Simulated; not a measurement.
Crystal: YNi2P2.

```
Y Ni P
1.0
    -1.92950    1.92950    4.66600
     1.92950   -1.92950    4.66600
     1.92950    1.92950   -4.66600
Y Ni P
1 2 2
Direct
  0.00000 0.00000 0.00000
  0.25000 0.75000 0.50000
  0.75000 0.25000 0.50000
  0.62500 0.62500 0.00000
  0.37500 0.37500 0.00000
```

Base run:

| Property | Result |
| --- | --- |
| Program | unnamed code |
| Functional | PBE |
| Potentials or basis | built-in PAW |
| Cutoff | 420 eV (not typed: the program's choice for these potentials) |
| k mesh | 7 × 7 × 7 |
| Occupations | fermi-dirac, width 0.05 eV |
| Spin | collinear spin, ferromagnetic start |
| Starting moments | [0.0, 1.0, 1.0, 0.0, 0.0] μB |
| Hubbard terms | Ni d U = 3 eV, Y d U = 3 eV |

Its results: band gap on the k mesh none (metal or under the smearing width); pressure 6.6 GPa; net moment 0.00 μB per cell; largest force 0.422 eV/Å.

Question: The run is repeated on the same cell with these changes: hubbard terms from Ni d U = 3 eV, Y d U = 3 eV to Ni d U = 4 eV, Y d U = 4 eV. What comes out?

Answer: Band gap on the k mesh none (metal or under the smearing width); pressure 8.0 GPa; net moment 0.00 μB per cell; largest force 0.480 eV/Å.

Caveats: the magnetic or orbital state may not be the lowest; the cell's inner coordinates are idealised or old, which leaves forces on the atoms; the U is typed as a test and isn't derived for this compound; the starting moments weren't kept.

Time and hardware: of two timed runs behind this (PBE+U single point; inputs of 5 atoms), the shorter took 9.2 s of wall time and the longer 21 s, on 2 threads of Intel Xeon 6975P-C (Granite Rapids). Launch command: `dft run input.yaml --threads 2 --pin off --max-ram 5632MiB --backend cpu --events-out ev --progress --plain --runs-dir out`. The hosts were shared, and the program was a development build.
